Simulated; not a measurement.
Charge transition levels of the Sb on the P site in BP, term by term

These are results of DFT PBE, scalar-relativistic, plane waves, PAW, not measurements. Settings: 420 eV cutoff, 2×2×2 k-mesh, shifted by half a step, Gaussian smearing of 0.01 eV, collinear spin in charge +1, -1 alone.

Host crystal, relaxed:

```
B P
1.0
     0.00000    2.27410    2.27410
     2.27410    0.00000    2.27410
     2.27410    2.27410    0.00000
B P
1 1
Direct
  0.00000 0.00000 0.00000
  0.25000 0.25000 0.25000
```

The Sb on the P site was set at (0.250, 0.250, 0.250) of the host cell, in a supercell of 32 sites (376 Å³), relaxed at fixed cell in each charge q, from a start with the atoms near it displaced at random. The host's Kohn–Sham gap is 1.25 eV and its static dielectric constant 9.3 (mean). For each charge: the supercell's free energy over the neutral one with q electrons exchanged at the valence band top, F(q) − F(0) + qE_v; the image-charge term; and the term that aligns the potential far from the defect with the host's.

Spin-orbit coupling is left out, which matters for the bands and energies of heavy elements.

| q | F(q) − F(0) + qE_v (eV) | image charge (eV) | alignment (eV) |
| --- | --- | --- | --- |
| +1 | 0.189 | 0.311 | 0.483 |
| 0 | 0.000 | 0.000 | 0.000 |
| -1 | 1.753 | 0.311 | -0.675 |

Q: Add the terms and find the levels between neighbouring charges, ε(q/q′) = [A(q′) − A(q)]/(q − q′), with and without the two corrections.

A: A(q): 0.983 eV for +1, 0.000 eV for 0, 1.389 eV for -1.
```tsv
level	corrected (eV over E_v)	uncorrected (eV)
(+1/0)	-0.98	-0.19
(0/-1)	1.39	1.75
```

As a check, a point charge in a simple cubic cell of this volume has q²αe²/(2εL) = 0.306 q² eV (e² = 14.40 eV Å, α = 2.837, L = 7.22 Å); the shape of the real cell can change it somewhat. The term grows as q², so it pushes donor levels down and acceptor levels up. The program doubts the alignment for q = +1, -1, so levels beside it are uncertain by about that term.

Q: Which of these charges is lowest with the Fermi level at the valence band top, at mid-gap and at the conduction band bottom?

A: The line A(q) + qE_F that lies lowest gives the charge: 0 at E_F = 0.00 eV, 0 at E_F = 0.62 eV, 0 at E_F = 1.25 eV. (+1/0) and (0/-1) fall outside this Kohn–Sham gap, so the change of charge isn't reached within it; the real gap is usually wider and may hold a localised level, while a level that comes from a carrier in the host's bands only marks the band edge and moves with it. In charge +1, -1 the cell has partly filled levels, from a carrier spread over the host's bands, a defect level that the small cell broadens into a band, or a degenerate defect level, so the levels beside it are doubtful. In charge +1 the extra carrier may sit in the host's bands, sampled away from their edge; a term of -0.98 eV would put the level beside it at that edge (it also undoes corrections that don't apply to a spread carrier) and isn't included above. In charge -1 the extra carrier may sit in the host's bands, sampled away from their edge; a term of -0.14 eV would put the level beside it at that edge (it also undoes corrections that don't apply to a spread carrier) and isn't included above. Charges beyond those computed could lie lower near the band edges.

Q: The neutral defect forms at 2.64 eV with atoms taken from and returned to the elements. What are the formation energies at those three Fermi levels, and what share of sites would hold the defect at 1200 K with E_F at mid-gap, if the host still stood at that temperature?

A: E_f = E_f(0) + A(q) + qE_F = 2.64, 2.64, 2.64 eV. In the dilute limit the share is exp(−E_f/k_BT) = exp(−2.644/0.1034) = 7.8×10⁻¹², leaving out degeneracy and vibrational entropy. Both elements stand at their elemental potentials, a limit that the host or competing compounds often put out of reach. The small cell and the narrow Kohn–Sham gap leave errors of tenths of an eV or more, which change the share by orders of magnitude.

Antimony on the phosphorus site behaves as an isovalent substituent: of the charges computed, the neutral one is lowest at all three Fermi levels. Sb brings the same number of valence electrons as P, so its bonds to boron can be filled without leaving an electron or a hole over. The added carriers enter the host's bands, so the two formal levels are no evidence of a deep donor or acceptor, and their distances from the band edges are not binding energies.

The formation energy of 2.64 eV points to poor solubility despite the matching valence. The likely reasons are the strain of fitting a much larger atom into a stiff, short-bonded lattice and the weaker overlap of the diffuse Sb 5p orbitals with boron, though the total energy doesn't separate the two. Phosphorus-poor conditions would ease the substitution if the Sb potential could be held, since the displaced P atom would then go to a reservoir of lower chemical potential.

Run times: 7 of the runs behind this (inputs of 2 to 32 atoms) took 0.82 to 91 s of wall time each (median 18 s), on 1 to 8 threads of Arm Neoverse V2 (where recorded). For example: PBE single point, 1.7 s on 4 threads; PBE relaxation (3 runs), 25 to 91 s each on 4 threads. Launch command of the longest: `dft run input.yaml --threads 4 --pin off --max-ram 10240MiB --backend cpu --events-out ev --progress --plain --runs-dir out`. This isn't a like-for-like benchmark. Some machines were shared, so the times are rough. The program was a development build.
